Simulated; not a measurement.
Runs of the program on EuMg2Sb2. It takes space group P-3m1 (No. 164, trigonal). The conventional cell has a = 4.695 Å, b = 4.695 Å, c = 7.724 Å, α = 90.00°, β = 90.00°, γ = 120.00°. Eu (site symmetry -3m) is surrounded by 6 Sb at 3.34 Å. Around Sb (site symmetry 3m) lie 4 Mg at 2.86 to 2.92 Å. Mg (site symmetry 3m) is surrounded by 4 Sb at 2.86 to 2.92 Å.

```tsv
task	level	spin	cell	k mesh	cutoff (eV)	points for each segment of the path	gap on the mesh (eV)	pressure (GPa)	moment (μB)	relaxed volume (Å³/atom)	largest force (eV/Å)
band structure	r2SCAN	non-collinear, ferromagnetic start, SOC	as given	5 × 5 × 3	500	14	-	0.0	6.98	-	0.03
relaxation of cell and atoms	BLYP	collinear, ferromagnetic start	relaxed	7 × 7 × 4	420	-	0.12	0.0	7.00	31.22	0.01
relaxation of cell and atoms	RPBE	collinear, ferromagnetic start	relaxed	7 × 7 × 4	420	-	none	0.0	7.00	(b)	-
band structure	r2SCAN	collinear, ferromagnetic start	as given	7 × 7 × 4	500	14	(a)	0.1	7.00	-	0.03
band structure	PBEsol	non-collinear, ferromagnetic start, SOC	as given	5 × 5 × 3	420	14	none	-1.4	6.96	-	0.19
```

Alike in all rows: potentials or basis built-in PAW; smearing fermi-dirac 0.05 eV.

Q: Estimate the missing entries.

A: (a) 0.13; (b) 30.85.

Caveats: a cell with one magnetic atom can't hold antiferromagnetic order, which such compounds often take; without U or exact exchange the f levels are misplaced, which can close gaps and shift moments and volumes; the PAW data sets come from PBE, with cores solved anew for the run's functional, which leaves a small shift of forces and pressure; spin-orbit coupling is left out, which moves the levels of the heavy elements (some runs); the magnetic or orbital state may not be the lowest (some runs); the plane-wave basis is chosen anew once the cell has moved, so the energies of steps on either side of that aren't comparable (some runs); odd divisions of the mesh miss points on the zone boundary, where band edges often lie, so the gap on the mesh can be too wide (some runs).

A k mesh can miss the band edges, and rows without SOC leave out spin-orbit coupling on Eu, Sb.

A gap of «none» marks a metal or a gap under the smearing width.

Runs at the PBE level aren't shown here.

Wall-clock times with 5 atoms in the input: BLYP cell relaxation, 16 s; r2SCAN band structure, 28 s; RPBE cell relaxation, 47 s; r2SCAN band structure with spin-orbit coupling, 3.3 min; PBEsol band structure with spin-orbit coupling, 9.1 min. They ran on 2 threads of AMD EPYC 9R45 (Zen 5) or Intel Xeon Platinum 8375C (Ice Lake). Launch command: `dft run input.yaml --threads 2 --pin off --max-ram 5632MiB --backend cpu --events-out ev --progress --plain --runs-dir out`. The times give a sense of scale, and aren't a controlled comparison. The hosts were shared, and the program was a development build.
